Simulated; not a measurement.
## GdAg: the effect of Hubbard term

GdAg:

```
Gd Ag
1.0
     3.65300    0.00000    0.00000
     0.00000    3.65300    0.00000
     0.00000    0.00000    3.65300
Gd Ag
1 1
Direct
  0.50000 0.50000 0.50000
  0.00000 0.00000 0.00000
```

Alike in all runs:

```yaml
Program: an electronic-structure code
Task: density of states
Functional: PBEsol
Potentials_or_basis: all-electron LAPW, scalar-relativistic
Cutoff: 203 eV
Density_cutoff: 812 eV
Basis_error_allowed: 0.001 eV/atom
k_mesh: 7 × 7 × 7
Occupations: fermi-dirac, width 0.05 eV
Spin: collinear spin, ferromagnetic start
Starting_moments: "[7.0, 0.0] μB"
```

**Question.** One run gave: pressure -0.4 GPa; moment 7.74 μB. Which Hubbard term did it use?
A. Ag d U = 4 eV, Gd f U = 4 eV
B. Ag d U = 2 eV, Gd f U = 2 eV
C. Ag d U = 8 eV, Gd f U = 8 eV
D. Ag d U = 6 eV, Gd f U = 6 eV

**Answer.** A.

```tsv
Hubbard term	pressure (GPa)	moment (μB)
Ag d U = 2 eV, Gd f U = 2 eV	-1.5	7.66
Ag d U = 4 eV, Gd f U = 4 eV	-0.4	7.74
Ag d U = 6 eV, Gd f U = 6 eV	0.6	7.75
Ag d U = 8 eV, Gd f U = 8 eV	1.5	7.75
```

Caveats: the magnetic state may not be the lowest; an open f shell can end in a state above the lowest; U is the effective U less J, on atomic orbitals that reach past the spheres; spin-orbit coupling is left out, which moves the levels of the heavy elements.

Not every run made on this cell is shown here.

Time and hardware: 4 timed runs behind this (inputs of 2 atoms) took 62 to 75 s of wall time each, on 2 threads of Intel Xeon at 2.5 GHz (Skylake/Cascade Lake). Launch command: `dft run input.yaml --threads 2 --pin off --max-ram 6144MiB --backend cpu --events-out ev --progress --plain --runs-dir out`. The hosts were shared with other jobs. The program was a development build.
